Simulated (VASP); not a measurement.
# Optical spectrum of independent particles: iodides

r2SCAN, independent-particle dielectric function, VASP 6.6.1. Cutoff, mesh and other numerical settings are chosen for each system.

| System | Space group | k mesh | ε at zero frequency, electronic | Direct gap on the mesh (eV) |
|---|---|---|---|---|
| MgI₂ | P-3m1 | 6 × 6 × 4 | 4.38 | 4.44 |
| KI | Cmcm | 8 × 8 × 4 | 2.83 | 4.38 |
| CuI | P4/nmm | 6 × 6 × 4 | 5.57 | 2.08 |
| CuI | P-3m1 | 6 × 6 × 4 | 5.53 | 2.13 |
| CuI | Cmcm | 6 × 6 × 8 | 5.17 | 1.40 |
| CsSnI₃ | Pm-3m | 8 × 8 × 8 | 12.13 | 0.42 |
| PbI₂ | P-3m1 | 8 × 8 × 6 | 6.24 | 2.61 |

Limits: Spin-orbit coupling is left out, which matters most with heavy elements; the pull between electron and hole is left out; ε is a mean over the tensor's diagonal, which can differ by direction outside cubic crystals; the onset follows the functional's gap, which semilocal functionals make too small; the meshes are coarse for spectra: peaks stand apart that denser ones merge, and ε at zero frequency can come out too high, most of all with small gaps; not each row is the stable structure of its compound or element.

## Input for PbI₂ (P-3m1)

INCAR:
```
ALGO = Normal
CSHIFT = 0.1
EDIFF = 1E-7
ENCUT = 280
ISMEAR = 0
KPAR = 4
LASPH = T
LCHARG = F
LMIXTAU = T
LOPTICS = T
LWAVE = T
METAGGA = R2SCAN
NBANDS = 34
NEDOS = 2000
PREC = Accurate
SIGMA = 0.02
```

KPOINTS:
```
k-points
0
Gamma
  8 8 6
```

POSCAR:
```
PbI2
1.0
    4.5550000000      0.0000000000      0.0000000000
   -2.2775000000      3.9447457142      0.0000000000
    0.0000000000      0.0000000000      6.9770000000
Pb I
1 2
Direct
    0.0000000000      0.0000000000      0.0000000000
    0.6666666667      0.3333333333      0.7350000000
    0.3333333333      0.6666666667      0.2650000000
```

Commands:
```
cat potpaw_PBE.64/Pb_d/POTCAR potpaw_PBE.64/I/POTCAR > POTCAR
mpirun -np 4 vasp_std > vasp.out
```

Run times: 7 timed runs behind this (inputs of 3 to 5 atoms) took 21 s to 2.8 min of wall time each (median 1.9 min), on 4 MPI ranks of AMD EPYC 9R45 (Zen 5) or Intel Xeon 6975P-C (Granite Rapids). The hosts were shared with other jobs.
